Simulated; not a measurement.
Space group Fm-3m (No. 225). a = 5.602 Å, b = 5.602 Å, c = 5.602 Å, α = 90.00°, β = 90.00°, γ = 90.00°
```csv
atom,site,symmetry,x,y,z
Fe,4b,m-3m,0.5000,0.0000,0.0000
Fe,8c,-43m,0.2500,0.7500,0.7500
Si,4a,m-3m,0.0000,0.0000,0.0000
```

Equation of state of this Fe₃Si structure (not necessarily the ground state), with shape and atoms relaxed at each volume where symmetry leaves them free. It has no gap at any of these volumes. All numbers below come from DFT PBE, scalar-relativistic, plane waves, PAW.

Cutoff 420 eV; k points 14×14×14 on the computed 4-atom cell (Γ-centred); Gaussian smearing, width 0.10 eV; collinear spin from starting moments 1.9 1.9 1.9 0.0 μB.

```json
{"V (Å³/atom)": "9.668", "E − E(largest V) (meV/atom)": "68.57", "P (GPa)": "35.69"}
{"V (Å³/atom)": "9.998", "E − E(largest V) (meV/atom)": "7.78", "P (GPa)": "24.03"}
{"V (Å³/atom)": "10.328", "E − E(largest V) (meV/atom)": "-32.03", "P (GPa)": "14.78"}
{"V (Å³/atom)": "10.657", "E − E(largest V) (meV/atom)": "-54.40", "P (GPa)": "6.90"}
{"V (Å³/atom)": "10.987", "E − E(largest V) (meV/atom)": "-61.60", "P (GPa)": "0.01"}
{"V (Å³/atom)": "11.316", "E − E(largest V) (meV/atom)": "-55.39", "P (GPa)": "-5.99"}
{"V (Å³/atom)": "11.646", "E − E(largest V) (meV/atom)": "-37.56", "P (GPa)": "-11.03"}
{"V (Å³/atom)": "12.086", "E − E(largest V) (meV/atom)": "0.00", "P (GPa)": "-15.49"}
```

**Question.** Fit a third-order Birch–Murnaghan equation, E = E0 + (9V0B0/16)·[(x − 1)³B0' + (x − 1)²(6 − 4x)] with x = (V0/V)^(2/3), to E(V).

**Answer.** V0 = 10.99 Å³/atom, B0 = 212 GPa, B0' = 4.0.

It was relaxed from a cell as deposited in COD.

Time and hardware: one of the runs behind this, the PBE cell relaxation (4 atoms in its input), took 2.9 min on one thread of Intel Xeon at 2.5 GHz (Skylake/Cascade Lake), with a peak memory of 0.56 GiB. The command was `dft run input.yaml --threads 1 --pin off --max-ram 2560MiB --backend cpu --events-out ev --progress --plain --runs-dir out`. The host was shared, so the time is rough. The program was a development build.
